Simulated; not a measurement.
MgSnP$_{2}$: where the heat goes in a short trajectory

The calculation used an electronic-structure code, DFT PBEsol, scalar-relativistic, plane waves, PAW. The runs took a 420 eV cutoff, a shifted (0.5, 0.5, 0.5 steps) 2×2×2 mesh and Fermi–Dirac smearing (0.1 eV). The mesh is coarse. No spin polarisation.

16 atoms start on the lattice sites below (V = 415.9 Å³, 1.04 times the source cell's; static pressure -2.54 GPa, largest force component 0.06 eV/Å) with velocities drawn for 1200 K; Nosé–Hoover thermostat aiming at the same temperature, at which the real crystal may have melted, fixed cell, 54 steps of 3 fs.

```
Mg Sn P
1.0
     2.98907   -2.98907    5.81934
     2.98907   -2.98907   -5.81934
     5.97814    5.97814    0.00000
Mg Sn P
4 4 8
Direct
  0.50000 0.00000 0.25000
  0.00000 0.50000 0.75000
  0.50000 0.50000 0.00000
  0.00000 0.00000 0.50000
  0.00000 0.50000 0.25000
  0.50000 0.00000 0.75000
  0.00000 0.00000 0.00000
  0.50000 0.50000 0.50000
  0.87722 0.12722 0.24778
  0.37722 0.62722 0.74778
  0.87722 0.62722 0.00222
  0.37722 0.12722 0.50222
  0.87278 0.62278 0.49778
  0.37278 0.12278 0.99778
  0.37278 0.62278 0.25222
  0.87278 0.12278 0.75222
```

| t (fs) | T (K) | kinetic energy (meV/atom) | potential energy over the first frame (meV/atom) | P with the kinetic part (GPa) |
| --- | --- | --- | --- | --- |
| 0.0 | 1200 | 145.4 | 0.0 | -1.90 |
| 9.0 | 968 | 117.3 | 28.3 | -1.85 |
| 18.0 | 514 | 62.3 | 84.1 | -1.53 |
| 27.0 | 335 | 40.6 | 106.4 | -1.50 |
| 36.0 | 524 | 63.5 | 84.5 | -1.85 |
| 45.0 | 754 | 91.3 | 59.2 | -2.19 |
| 54.0 | 807 | 97.8 | 56.7 | -2.24 |
| 63.0 | 671 | 81.3 | 77.6 | -1.99 |
| 72.0 | 446 | 54.0 | 108.7 | -1.60 |
| 81.0 | 282 | 34.2 | 131.3 | -1.29 |
| 90.0 | 341 | 41.3 | 126.6 | -1.30 |
| 99.0 | 637 | 77.2 | 94.7 | -1.57 |
| 108.0 | 913 | 110.6 | 67.4 | -1.72 |
| 117.0 | 891 | 108.0 | 76.5 | -1.44 |
| 126.0 | 647 | 78.4 | 110.9 | -0.97 |
| 135.0 | 525 | 63.6 | 129.0 | -0.84 |
| 144.0 | 720 | 87.2 | 108.1 | -1.25 |
| 153.0 | 1000 | 121.2 | 78.1 | -1.80 |
| 162.0 | 1070 | 129.6 | 74.3 | -2.00 |

T counts 3N − 3 degrees of freedom. Means over every step of the second half, not only the rows shown: T = 704 K, kinetic energy 85.3 meV/atom, potential energy 99.5 meV/atom, P = -1.40 GPa.

Q: Does the potential energy follow equipartition for harmonic vibrations?

A: In a harmonic crystal each vibration holds as much potential as kinetic energy on average, here 85.3 meV/atom. The run has 99.5, a ratio of 1.17. That is near one, as for a crystal vibrating about its sites. So short a run gives a rough mean. T is still well under the temperature that the thermostat aims for.

Q: Split the rise of pressure into the kinetic part and the rest. Can a thermal Grüneisen parameter be estimated?

A: The program counts the kinetic part as N k_B T/V = 0.37 GPa. The pressure lies 1.14 GPa over the static one in all, so the forces add 0.77 GPa. For a harmonic mode with ω ∝ V^(−γ) and an amplitude that scales with the cell, the forces add (2γ − 2/3)U/V, which needs no equipartition; when U equals the kinetic energy K, this and the kinetic part 2K/(3V) sum to the Mie–Grüneisen γE_th/V. With U = N × 99.5 meV, γ = 1/3 + V ΔP_forces/(2U) = 0.96, for harmonic vibrations a mean over the modes weighted by their potential energy, for uniform scaling of the cell (in a layered or otherwise anisotropic crystal this differs from γ under hydrostatic pressure). Most solids fall between 1 and 3, and tetrahedral, framework and layered ones often lower; anharmonic motion and pressure swings in a cell of 16 atoms make this value uncertain by tenths or more.

Wall-clock times with 16 atoms in the input: PBEsol single point, 2 s; PBEsol dynamics run, 72 s. They ran on 4 threads (processor not recorded). Launch command: `dft run input.yaml --threads 4 --pin off --max-ram 5120MiB --backend cpu --events-out ev --progress --plain --runs-dir out`. This isn't a like-for-like benchmark. The program was a development build.
